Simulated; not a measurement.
The system is MnO.

```
Mn O
1.0
     3.37170    0.00000    0.00000
    -1.68585    2.91998    0.00000
     0.00000    0.00000    5.38550
Mn O
2 2
Direct
  0.66667 0.33333 0.51096
  0.33333 0.66667 0.01096
  0.66667 0.33333 0.87547
  0.33333 0.66667 0.37547
```

Measurements of this composition are mostly on another form, of space group No. 225.

Base run:

* Program: an electronic-structure code
* Functional: PBEsol
* Potentials or basis: built-in PAW
* Cutoff: 420 eV (not typed: the program's choice for these potentials)
* k mesh: 9 × 9 × 5
* Occupations: fermi-dirac, width 0.05 eV
* Spin: no spin polarisation

Its results: band gap on the k mesh none (metal or under the smearing width); pressure -35.1 GPa; largest force 0.235 eV/Å.

**Question.** The run is repeated on the same cell with these changes: k mesh from 9 × 9 × 5 to 7 × 7 × 4; spin from no spin polarisation to non-collinear spin, random start. What comes out?

**Answer.** Band gap on the k mesh none (metal or under the smearing width); pressure -5.9 GPa; net moment 0.00 μB per cell; largest force 0.028 eV/Å.

Several settings changed at once, so the effect can't be laid on one alone.

Caveats: semilocal functionals often make such compounds metallic where correlation or magnetic order opens a gap, which also shifts bond lengths; the PAW data sets come from PBE, with cores solved anew for the run's functional, which leaves a small shift of forces and pressure; the pressure on the cell as given is tens of GPa (some runs); the starting moments weren't kept (some runs).

Run times: of two timed runs behind this (PBEsol single point; inputs of 4 atoms), the shorter needed 0.73 s of wall time and the longer 9.5 s, on 2 threads of AMD EPYC 9R45 (Zen 5). Launch command: `dft run input.yaml --threads 2 --pin off --max-ram 5632MiB --backend cpu --events-out ev --progress --plain --runs-dir out`. The hosts were shared with other jobs. The program was a development build.
